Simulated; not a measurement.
**NaSbTe₂: what symmetry allows forces and stress to be**

```
Na Sb Te
1.0
     4.30161    0.00000    0.04359
     0.00000    4.73916    0.00000
     0.06064    0.00000    6.49111
Na Sb Te
1 1 2
Direct
  0.00134 0.00000 0.99528
  0.51513 0.50000 0.49193
  0.98849 0.00000 0.50472
  0.49503 0.50000 0.00807
```

These are results of DFT PBE, scalar-relativistic, plane waves, PAW, not measurements.

Cutoff 420 eV; k points 8×8×6 on the computed 4-atom cell (Γ-centred); Gaussian smearing, width 0.10 eV; no spin polarisation.

This distorted cell has space group Pm, with 2 operations.

Task: Without a calculation: in which directions can each atom feel a force?

Result: A force must be left unchanged by every operation that keeps its atom in place, so it lies in the space that those operations leave fixed. Atoms that the group maps onto each other feel forces of one size.
```
atom site symmetry operations at the site equivalent to atom allowed force (Cartesian)
 Na1              m                       2                   1  in the plane normal to (0.00, 1.00, 0.00)
 Sb2              m                       2                   2  in the plane normal to (0.00, 1.00, 0.00)
 Te3              m                       2                   3  in the plane normal to (0.00, 1.00, 0.00)
 Te4              m                       2                   4  in the plane normal to (0.00, 1.00, 0.00)
```

That leaves 8 independent force components of 12, tied by 2 conditions that the forces sum to zero, so 6 remain. A relaxation in this cell that keeps the symmetry moves the atoms in these directions alone.

Task: And the stress tensor?

Result: It must be invariant under the point group, which leaves 4 independent components: yz, xy vanish.

Task: Do the computed values obey this?

Result: Yes. Forces (eV/Å):
```
Na1 -0.030  0.000  0.083
Sb2  0.120  0.000 -0.550
Te3 -0.123  0.000 -0.021
Te4  0.032  0.000  0.488
```

Stress (GPa, compression positive, xx yy zz yz xz xy): -1.34 -2.14 -3.21 0.00 -0.28 0.00. The program imposes the same operations on density, forces and stress, so this confirms the analysis and is no independent test of the calculation.

Timing: the PBE single point behind this (4 atoms in its input) needed 57 s on one thread (processor not recorded). The program was a development build.
